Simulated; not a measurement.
## ²⁷Al NMR of the central transition in LiAlSiH2O5

Cell: a Materials Project structure (computed, not necessarily an observed phase), atoms as given.

Space group Pna2_1 (No. 33); a = 10.6157, b = 7.9991, c = 5.1203 Å.

```
site  Wyckoff  site symmetry       x       y       z
  Li       4a              1  0.3145  0.1576  0.7648
  Al       4a              1  0.3390  0.5667  0.7613
  Si       4a              1  0.1318  0.8534  0.7617
 H13       4a              1  0.9467  0.6105  0.8618
 H17       4a              1  0.9659  0.5395  0.3454
 O21       4a              1  0.4808  0.6773  0.8111
 O25       4a              1  0.2105  0.6903  0.8712
 O29       4a              1  0.3226  0.5196  0.4256
 O33       4a              1  0.3351  0.3799  0.9499
 O37       4a              1  0.9468  0.4874  0.8872
```

One atom of each set is listed.

The numbers come from a DFT calculation (r2SCAN, plane waves and PAW, scalar-relativistic, 500 eV cutoff, Γ-centred 2×3×5 k-points, Fermi–Dirac smearing 0.02 eV).

²⁷Al has I = 5/2 and Q = 146.6 mb (Pyykkö 2018); at 7.05 T its Larmor frequency is ν₀ = 78.3 MHz. Only the quadrupole interaction is simulated: positions count from each site's isotropic chemical shift, and J coupling is left out, as are shift anisotropy and dipolar coupling, which fast spinning averages.

Problem. Give C_Q, η, the quadrupolar product P_Q = |C_Q|(1 + η²/3)^½, the second-order isotropic shift and the breadth of the pattern (fast magic-angle spinning) for each Al site.

Solution. 

```json
{"site": "Al", "first shell": "4 O at 1.77–1.78 Å", "C_Q (MHz)": "1.76", "η": "0.48", "P_Q (MHz)": "1.83", "δ_QIS (ppm)": "-3.28", "breadth (kHz)": "0.597"}
```

δ_QIS = −(ν_Q²/30ν₀²)[I(I+1) − 3/4](1 + η²/3) × 10⁶ ppm with ν_Q = 3|C_Q|/[2I(2I−1)]; it falls as 1/B₀² in ppm, and the breadth as 1/B₀ in kHz.

At this cell the principal stresses reach 5 GPa in size with r2SCAN, which can matter for small gradients. The largest force is 0.6 eV/Å, so the atoms aren't at the calculated equilibrium and relaxing them would move these values. With these PAW files V_zz is typically within 2 to 3 % of all-electron values, but misses above 10 % occur on Al.

Time and hardware: the run behind this (40 atoms in its input) took 4.2 min of wall time on one thread of Arm Neoverse V1. Command: `dft run input.yaml --threads 1 --pin off --max-ram 2560MiB --backend cpu --events-out ev --progress --plain --runs-dir out`. The host was shared with other jobs. The program was a development build.
